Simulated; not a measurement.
**CdS: the effect of functional**

CdS:

```
Cd S
1.0
     0.00000    2.78948    2.78948
     2.78948    0.00000    2.78948
     2.78948    2.78948    0.00000
Cd S
1 1
Direct
  0.00000 0.00000 0.00000
  0.50000 0.50000 0.50000
```

Measurements of this composition are mostly on another form, of space group No. 186.

The cell isn't the ideal one: volume scaled by 1.04.

Alike in all runs:

| Quantity | Value |
| --- | --- |
| Program | unnamed code |
| Task | single point |
| Potentials or basis | all-electron LAPW, scalar-relativistic |
| Basis error allowed | 0.001 eV/atom |
| k mesh | 8 × 8 × 8 |
| Occupations | fermi-dirac, width 0.05 eV |
| Spin | no spin polarisation |

Question: One run gave: gap on the mesh 0.14 eV; pressure -6.6 GPa. Which functional did it use?
A. LDA
B. r2SCAN
C. PBEsol

Answer: C.

| functional | cutoff | gap on the mesh (eV) | pressure (GPa) |
| --- | --- | --- | --- |
| LDA | 200 eV (chosen from the basis error) | none | -8.9 |
| PBEsol | 199 eV (chosen from the basis error) | 0.14 | -6.6 |
| r2SCAN | 199 eV (chosen from the basis error) | 0.75 | -4.8 |

A k mesh can miss the band edges.

A gap of «none» marks a metal or a gap under the smearing width.

Wall times with 2 atoms in the input: PBEsol single point, 3.1 s; LDA single point, 3.2 s; r2SCAN single point, 4.1 s. They ran on one thread of Intel Xeon 6975P-C (Granite Rapids). The times give a sense of scale, and aren't a controlled comparison. The hosts were shared with other jobs. The program was a development build.
